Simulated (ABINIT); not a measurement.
# InTe (Pm-3m) in ABINIT: reference runs

Reference runs on InTe: the cell as given.

All numbers are computed with ABINIT 10.8.3 (patched build); they aren't measurements. Logs are shortened: lines on timing, memory, paths and dates and some standing lists are left out, and cuts for length are marked. The log counts tension as positive stress, the text compression.

## 1. The structure

The structure is cubic, space group Pm-3m (No. 221). The conventional cell has a = 3.882 Å, b = 3.882 Å, c = 3.882 Å, α = 90.00°, β = 90.00°, γ = 90.00°. Around Te (site symmetry m-3m) lie 8 In at 3.36 Å. In (site symmetry m-3m) is surrounded by 8 Te at 3.36 Å.

The cell comes from a database or a generator and needn't be the stable form of this composition.

## 2. Single point, PBE

run.abi

```
pp_dirpath "./"
pseudos "Te.GGA_PBE-JTH.xml, In.GGA_PBE-JTH.xml"

acell 3*1.0
rprim
     7.3365895583     0.0000000000     0.0000000000
     0.0000000000     7.3365895583     0.0000000000
     0.0000000000     0.0000000000     7.3365895583
ntypat 2
znucl 52 49
natom 2
typat 1 2
xcart
     1.9411780000     1.9411780000     1.9411780000
     0.0000000000     0.0000000000     0.0000000000 Angstrom

ecut 22.0
pawecutdg 44.0
pawxcdev 0

kptopt 1
ngkpt 7 7 7
nshiftk 1
shiftk 0.0 0.0 0.0

ixc 11

nband 14
occopt 3
tsmear 0.05 eV

nstep 100
tolvrs 1.0e-9

iomode 3
prtwf 0
prtden 0
prteig 0
prtebands 0
```

Potentials or basis: JTH PAW PBE v2.0.

Started as:

```bash
abinit run.abi > log 2>&1
```

run.abo:

```text
.Version 10.8.3 of ABINIT
 Symmetries : space group Pm -3 m (#221); Bravais cP (primitive cubic)
================================================================================
 Values of the parameters that define the memory need of the present run
     intxc =       0    ionmov =       0      iscf =      17    lmnmax =      18
     lnmax =       6     mgfft =      32  mpssoang =       3    mqgrid =    3001
     natom =       2  nloc_mem =       2    nspden =       1   nspinor =       1
    nsppol =       1      nsym =      48    n1xccc =       1    ntypat =       2
    occopt =       3   xclevel =       2
       mpw =        1965          nfft =       32768          nkpt =          20
 PAW method is used; the additional fine FFT grid is defined by:
   mgfftf=        45    nfftf =     91125
================================================================================
================================================================================

--------------------------------------------------------------------------------
------------- Echo of variables that govern the present computation ------------
--------------------------------------------------------------------------------
 -outvars: echo values of preprocessed input variables --------
            acell      1.0000000000E+00  1.0000000000E+00  1.0000000000E+00 Bohr
              amu      1.27600000E+02  1.14820000E+02
             ecut      2.20000000E+01 Hartree
              ixc          11
         kptrlatt        7    0    0      0    7    0      0    0    7
          kptrlen      5.13561269E+01
            natom           2
            nband          14
            ngfft          32      32      32
          ngfftdg          45      45      45
             nkpt          20
            nstep         100
             nsym          48
           ntypat           2
           occopt           3
        pawecutdg      4.40000000E+01 Hartree
         pawxcdev           0
           prtden           0
        prtebands           0
           prteig           0
            prtwf           0
            rprim      7.3365895583E+00  0.0000000000E+00  0.0000000000E+00
                       0.0000000000E+00  7.3365895583E+00  0.0000000000E+00
                       0.0000000000E+00  0.0000000000E+00  7.3365895583E+00
          spgroup         221
           tolvrs      1.00000000E-09
           tsmear      1.83746611E-03 Hartree
            typat      1  2
           useylm           1
           xangst      1.9411780000E+00  1.9411780000E+00  1.9411780000E+00
                       1.3162843930E-09  1.3162843930E-09  1.3162843930E-09
            xcart      3.6682947816E+00  3.6682947816E+00  3.6682947816E+00
                       2.4874170066E-09  2.4874170066E-09  2.4874170066E-09
             xred      5.0000000034E-01  5.0000000034E-01  5.0000000034E-01
                       3.3904268282E-10  3.3904268282E-10  3.3904268282E-10
            znucl       52.00000   49.00000

================================================================================

 chkinp: Checking input parameters for consistency.

================================================================================
== DATASET  1 ==================================================================

--- !DatasetInfo
iteration_state: {dtset: 1, }
dimensions: {natom: 2, nkpt: 20, mband: 14, nsppol: 1, nspinor: 1, nspden: 1, mpw: 1965, }
cutoff_energies: {ecut:  22.0, pawecutdg:  44.0, }
electrons: {nelect:   1.90000000E+01, charge:   0.00000000E+00, occopt:   3.00000000E+00, tsmear:   1.83746611E-03, }
meta: {optdriver: 0, ionmov: 0, optcell: 0, iscf: 17, paral_kgb: 0, }
...

 Exchange-correlation functional for the present dataset will be:
  GGA: Perdew-Burke-Ernzerhof functional - ixc=11
  J.P.Perdew, K.Burke, M.Ernzerhof, PRL 77, 3865 (1996)

 Real(R)+Recip(G) space primitive vectors, cartesian coordinates (Bohr,Bohr^-1):
 R(1)=  7.3365896  0.0000000  0.0000000  G(1)=  0.1363031  0.0000000  0.0000000
 R(2)=  0.0000000  7.3365896  0.0000000  G(2)=  0.0000000  0.1363031  0.0000000
 R(3)=  0.0000000  0.0000000  7.3365896  G(3)=  0.0000000  0.0000000  0.1363031
 Unit cell volume ucvol=  3.9489594E+02 bohr^3
 Angles (23,13,12)=  9.00000000E+01  9.00000000E+01  9.00000000E+01 degrees

 Coarse grid specifications (used for wave-functions):

 getcut: wavevector=  0.0000  0.0000  0.0000  ngfft=  32  32  32
         ecut(hartree)=     22.000   => boxcut(ratio)=   2.06576

 Fine grid specifications (used for densities):

 getcut: wavevector=  0.0000  0.0000  0.0000  ngfft=  45  45  45
         ecut(hartree)=     44.000   => boxcut(ratio)=   2.00848

--- Pseudopotential description ------------------------------------------------
- pspini: atom type   1  psp file is ./Te.GGA_PBE-JTH.xml
 Pseudopotential format is: paw10
 basis_size (lnmax)=  4 (lmn_size=  8), orbitals=   0   0   1   1
 Spheres core radius: rc_sph= 2.31107438
 Shapefunction is SIN type: shapef(r)=[sin(pi*r/rshp)/(pi*r/rshp)]**2
 Radius for shape functions =  2.10488624
 Compensation charge density is not taken into account in XC energy/potential

- pspini: atom type   2  psp file is ./In.GGA_PBE-JTH.xml
 Pseudopotential format is: paw10
 basis_size (lnmax)=  6 (lmn_size= 18), orbitals=   0   0   1   1   2   2
 Spheres core radius: rc_sph= 2.50644782
 Shapefunction is BESSEL type: shapef(r,l)=aa(1,l)*jl(q(1,l)*r)+aa(2,l)*jl(q(2,l)*r)
 Radius for shape functions =  1.40569481
 Compensation charge density is not taken into account in XC energy/potential

   2.58042277E+03                                ecore*ucvol(ha*bohr**3)
--------------------------------------------------------------------------------

[... 7 lines left out ...]

     iter   Etot(hartree)      deltaE(h)  residm     nres2
 ETOT  1  -66.300169517530    -6.630E+01 1.436E-01 7.661E-01
 ETOT  2  -66.366197567756    -6.603E-02 3.834E-03 2.994E-01
 ETOT  3  -66.365976709446     2.209E-04 4.183E-03 8.110E-02
 ETOT  4  -66.365913601906     6.311E-05 1.835E-03 1.527E-03
 ETOT  5  -66.365919333463    -5.732E-06 1.667E-03 3.383E-05
 ETOT  6  -66.365919531468    -1.980E-07 5.383E-04 3.588E-06
 ETOT  7  -66.365919539638    -8.170E-09 4.291E-04 3.692E-07
 ETOT  8  -66.365919540473    -8.357E-10 1.249E-04 1.236E-08
 ETOT  9  -66.365919540501    -2.751E-11 9.116E-05 1.153E-09
 ETOT 10  -66.365919540494     6.722E-12 4.991E-05 1.114E-11

 At SCF step   10       nres2   =  1.11E-11 < tolvrs=  1.00E-09 =>converged.

 Cartesian components of stress tensor (hartree/bohr^3)
  sigma(1 1)= -1.62307000E-06  sigma(3 2)=  0.00000000E+00
  sigma(2 2)= -1.62307000E-06  sigma(3 1)=  0.00000000E+00
  sigma(3 3)= -1.62307000E-06  sigma(2 1)=  0.00000000E+00

--- !ResultsGS
iteration_state: {dtset: 1, }
comment   : Summary of ground state results
lattice_vectors:
- [  7.3365896,   0.0000000,   0.0000000, ]
- [  0.0000000,   7.3365896,   0.0000000, ]
- [  0.0000000,   0.0000000,   7.3365896, ]
lattice_lengths: [   7.33659,    7.33659,    7.33659, ]
lattice_angles: [ 90.000,  90.000,  90.000, ] # degrees, (23, 13, 12)
lattice_volume:   3.9489594E+02
convergence: {deltae:  6.722E-12, res2:  1.114E-11, residm:  4.991E-05, diffor: null, }
etotal    :  -6.63659195E+01
entropy   :   0.00000000E+00
fermie    :  -5.57813812E-02
cartesian_stress_tensor: # hartree/bohr^3
- [ -1.62307000E-06,   0.00000000E+00,   0.00000000E+00, ]
- [  0.00000000E+00,  -1.62307000E-06,   0.00000000E+00, ]
- [  0.00000000E+00,   0.00000000E+00,  -1.62307000E-06, ]
pressure_GPa:   4.7752E-02
xred      :
- [  5.0000E-01,   5.0000E-01,   5.0000E-01, Te]
- [  3.3904E-10,   3.3904E-10,   3.3904E-10, In]
cartesian_forces: # hartree/bohr
- [ -0.00000000E+00,  -0.00000000E+00,  -0.00000000E+00, ]
- [ -0.00000000E+00,  -0.00000000E+00,  -0.00000000E+00, ]
force_length_stats: {min:   0.00000000E+00, max:   0.00000000E+00, mean:   0.00000000E+00, }
...

 Integrated electronic density in atomic spheres:
 ------------------------------------------------
 Atom  Sphere_radius  Integrated_density
    1        2.31107          3.08969834
    2        2.50645         11.02237791

================================================================================

 ----iterations are completed or convergence reached----

 Mean square residual over all n,k,spin=   39.006E-08; max=  49.912E-06
 reduced coordinates (array xred) for    2 atoms
       0.500000000339      0.500000000339      0.500000000339
       0.000000000339      0.000000000339      0.000000000339
 rms dE/dt=  0.0000E+00; max dE/dt=  0.0000E+00; dE/dt below (all hartree)
    1       0.000000000000      0.000000000000      0.000000000000
    2       0.000000000000      0.000000000000      0.000000000000

 cartesian coordinates (angstrom) at end:
    1      1.94117800000000     1.94117800000000     1.94117800000000
    2      0.00000000131628     0.00000000131628     0.00000000131628

 cartesian forces (hartree/bohr) at end:
    1     -0.00000000000000    -0.00000000000000    -0.00000000000000
    2     -0.00000000000000    -0.00000000000000    -0.00000000000000
 frms,max,avg= 0.0000000E+00 0.0000000E+00   0.000E+00  0.000E+00  0.000E+00 h/b

 cartesian forces (eV/Angstrom) at end:
    1     -0.00000000000000    -0.00000000000000    -0.00000000000000
    2     -0.00000000000000    -0.00000000000000    -0.00000000000000
 frms,max,avg= 0.0000000E+00 0.0000000E+00   0.000E+00  0.000E+00  0.000E+00 e/A
 length scales=  1.000000000000  1.000000000000  1.000000000000 bohr
              =  0.529177210544  0.529177210544  0.529177210544 angstroms
 Fermi (or HOMO) energy (hartree) =  -0.05578   Average Vxc (hartree)=  -0.36160
 Eigenvalues (hartree) for nkpt=  20  k points:
 kpt#   1, nband= 14, wtk=  0.00292, kpt=  0.0000  0.0000  0.0000 (reduced coord)
  -0.58946   -0.58946   -0.58611   -0.58611   -0.58611   -0.50039   -0.17802   -0.10485
  -0.10485   -0.10485    0.09690    0.09690    0.20625    0.20625
      occupation numbers for kpt#   1
   2.00000    2.00000    2.00000    2.00000    2.00000    2.00000    2.00000    2.00000
   2.00000    2.00000    0.00000    0.00000    0.00000    0.00000
 prteigrs : prtvol=0 or 1, do not print more k-points.

--- !EnergyTerms
iteration_state     : {dtset: 1, }
comment             : Components of total free energy in Hartree
kinetic             :  1.63959153912488E+01
hartree             :  2.27861753397811E+01
xc                  : -1.16046042909392E+01
Ewald energy        : -4.81659760984148E+01
psp_core            :  6.53443730630448E+00
local_psp           : -6.21142589921553E+01
PAW spherical_terms :  9.80305109107630E+00
internal            : -6.63652602530986E+01
'-kT*entropy'       : -6.62330492855118E-04
total_energy        : -6.63659225835914E+01
total_energy_eV     : -1.80590875299298E+03
...

--- !EnergyTermsDC
iteration_state     : {dtset: 1, }
comment             : '"Double-counting" decomposition of free energy'
band_energy         : -7.91616133104514E+00
Ewald energy        : -4.81659760984148E+01
psp_core            :  6.53443730630448E+00
xc_dc               : -2.66896869985476E+01
PAW spherical_terms :  9.87212991170176E+00
internal            : -6.63652572100012E+01
'-kT*entropy'       : -6.62330492855118E-04
total_energy_dc     : -6.63659195404941E+01
total_energy_dc_eV  : -1.80590867018608E+03
...

--- !EnergyTermsWithPAWCore
iteration_state     : {dtset: 1, }
comment             : 'Components of total free energy, including PAW core contributions'
Total energy        : -1.26763248414279E+04
Total energy DC     : -1.26763248383848E+04
Total energy (eV)   : -3.44940371439619E+05
Total energy DC (eV): -3.44940371356812E+05
...

 Cartesian components of stress tensor (hartree/bohr^3)
  sigma(1 1)= -1.62307000E-06  sigma(3 2)=  0.00000000E+00
  sigma(2 2)= -1.62307000E-06  sigma(3 1)=  0.00000000E+00
  sigma(3 3)= -1.62307000E-06  sigma(2 1)=  0.00000000E+00

-Cartesian components of stress tensor (GPa)         [Pressure=  4.7752E-02 GPa]
- sigma(1 1)= -4.77523681E-02  sigma(3 2)=  0.00000000E+00
- sigma(2 2)= -4.77523681E-02  sigma(3 1)=  0.00000000E+00
- sigma(3 3)= -4.77523681E-02  sigma(2 1)=  0.00000000E+00

== END DATASET(S) ==============================================================
================================================================================

 -outvars: echo values of variables after computation  --------
            acell      1.0000000000E+00  1.0000000000E+00  1.0000000000E+00 Bohr
           etotal     -6.6365919540E+01
            fcart     -0.0000000000E+00 -0.0000000000E+00 -0.0000000000E+00
                      -0.0000000000E+00 -0.0000000000E+00 -0.0000000000E+00
            rprim      7.3365895583E+00  0.0000000000E+00  0.0000000000E+00
                       0.0000000000E+00  7.3365895583E+00  0.0000000000E+00
                       0.0000000000E+00  0.0000000000E+00  7.3365895583E+00
           strten     -1.6230700017E-06 -1.6230700017E-06 -1.6230700017E-06
                       0.0000000000E+00  0.0000000000E+00  0.0000000000E+00
           xangst      1.9411780000E+00  1.9411780000E+00  1.9411780000E+00
                       1.3162843930E-09  1.3162843930E-09  1.3162843930E-09
             xred      5.0000000034E-01  5.0000000034E-01  5.0000000034E-01
                       3.3904268282E-10  3.3904268282E-10  3.3904268282E-10
 Calculation completed.
```

Wall time 15 s (1 thread of Arm Neoverse V1, shared host); peak memory 0.11 GiB.

What came out:

| Property | Result |
| --- | --- |
| Free energy | -1805.9087 eV |
| Pressure | 0.0 GPa |
| Band gap on the k mesh | none (metal or under the smearing width) |
| Valence electrons inside the program's atomic spheres | Te 3.09; In 11.02 |
